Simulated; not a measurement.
The system is TiAu.

```
CELL_PARAMETERS angstrom
2.98648 0.00000 0.00000
-1.49324 2.58636 0.00000
0.00000 0.00000 4.55402
ATOMIC_POSITIONS crystal
Au 0.33333 0.66667 0.50000
Ti 0.00000 0.00000 0.00000
```

Measurements of this composition are mostly on another form, of space group No. 51.

```yaml
Program: an electronic-structure code
Task: relaxation of cell and atoms
Functional: BLYP
Potentials_or_basis: built-in PAW
Cutoff: "420 eV (not typed: the program's choice for these potentials)"
k_mesh: 10 × 10 × 6
Occupations: fermi-dirac, width 0.05 eV
Spin: no spin polarisation
```

At the start: volume 17.59 Å³/atom.

**Question.** Where does the relaxation end?

**Answer.** It ends after 13 steps and the volume is 19.40 Å³/atom (+10.3 %); space group P-6m2 (No. 187, to 0.05 Å).

The path:
```tsv
step	energy change (eV)	largest force (eV/Å)	volume (Å³)
1	0.0000	0.0000	35.18
2	-0.0027	0.0000	39.22
3	-0.0441	0.0000	37.48
4	-0.0544	0.0000	37.14
5	-0.0671	0.0000	37.28
6	-0.0809	0.0000	38.03
7	-0.0826	0.0000	38.30
8	-0.0827	0.0000	38.43
9	-0.0889	0.0000	38.43
10	-0.0901	0.0000	38.65
11	-0.0903	0.0000	38.79
12	-0.0903	0.0000	38.80
13	-0.0904	0.0000	38.80
```

Final structure:
```yaml
crystal:
  lattice:
    - [3.33018, 0.00000, 0.00000]
    - [-1.66509, 2.88402, 0.00000]
    - [0.00000, 0.00000, 4.03971]
  atoms:
    - { symbol: Au, position: [0.33333, 0.66667, 0.50000] }
    - { symbol: Ti, position: [0.00000, 0.00000, 0.00000] }
```

Caveat: the plane-wave basis is chosen anew once the cell has moved, so the energies of steps on either side of that aren't comparable; the PAW data sets come from PBE, with cores solved anew for the run's functional, which leaves a small shift of forces and pressure.

The BLYP cell relaxation behind this (2 atoms in its input) needed 34 s (wall time) on 2 threads of Arm Neoverse V1, with a peak memory of 0.37 GiB. The command was `dft run input.yaml --threads 2 --pin off --max-ram 5632MiB --backend cpu --events-out ev --progress --plain --runs-dir out`. The host was shared, and the program was a development build.
